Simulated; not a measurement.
## LiBr: frozen-core PAW against all-electron methods

```yaml
crystal:
  lattice:
    - [0.00000, 2.72269, 2.72269]
    - [2.72269, 0.00000, 2.72269]
    - [2.72269, 2.72269, 0.00000]
  atoms:
    - { symbol: Li, position: [0.00000, 0.00000, 0.00000] }
    - { symbol: Br, position: [0.50000, 0.50000, 0.50000] }
```

Atoms are numbered in the order listed.

Structure from Materials Project entry mp-23259 (possibly hypothetical), not relaxed further.

Methods: DFT, r2SCAN, PAW with the program's default frozen-core files, scalar-relativistic; DFT, r2SCAN, all-electron PAW with datasets made for the crystal, scalar-relativistic; DFT, r2SCAN, all-electron LAPW, scalar-relativistic.

For PAW: a Γ-centred 10×10×10 k mesh, Fermi–Dirac smearing of 0.03 eV, cutoff 500 eV, no spin polarisation; the PAW files were made with PBE, and the program remakes their frozen cores for this functional. The crystal-made all-electron datasets (AE datasets) take a cutoff of 180 eV at this cell. LAPW targets a basis error of 0.5 meV/atom. The runs share mesh, smearing and spin set-up. Plane-wave (PAW) pressures include the program's estimate of the Pulay term.

Stress and pressure are positive in compression.

Levels count from the top of the valence band.

| quantity | PAW | AE datasets | LAPW |
| --- | --- | --- | --- |
| pressure (GPa) | 0.55 | 0.54 | 0.54 |
| band gap (eV) | 5.969 | 5.969 | 5.969 |
| highest filled level at U (eV) | -0.921 | -0.920 | -0.920 |
| lowest empty level at U (eV) | 7.415 | 7.419 | 7.419 |
| highest filled level at X (eV) | -1.214 | -1.212 | -1.213 |
| lowest empty level at X (eV) | 7.040 | 7.044 | 7.044 |
| highest filled level at W (eV) | -1.213 | -1.211 | -1.212 |
| lowest empty level at W (eV) | 8.905 | 8.908 | 8.908 |

Cost: 3 timed runs behind this (inputs of 2 atoms) needed 6.7 to 13 s of wall time each, on one thread of Arm Neoverse V2. Launch command: `dft run input.yaml --threads 1 --pin off --max-ram 2048MiB --backend cpu --events-out ev --progress --plain --runs-dir out`. The hosts were shared with other jobs. The program was a development build.
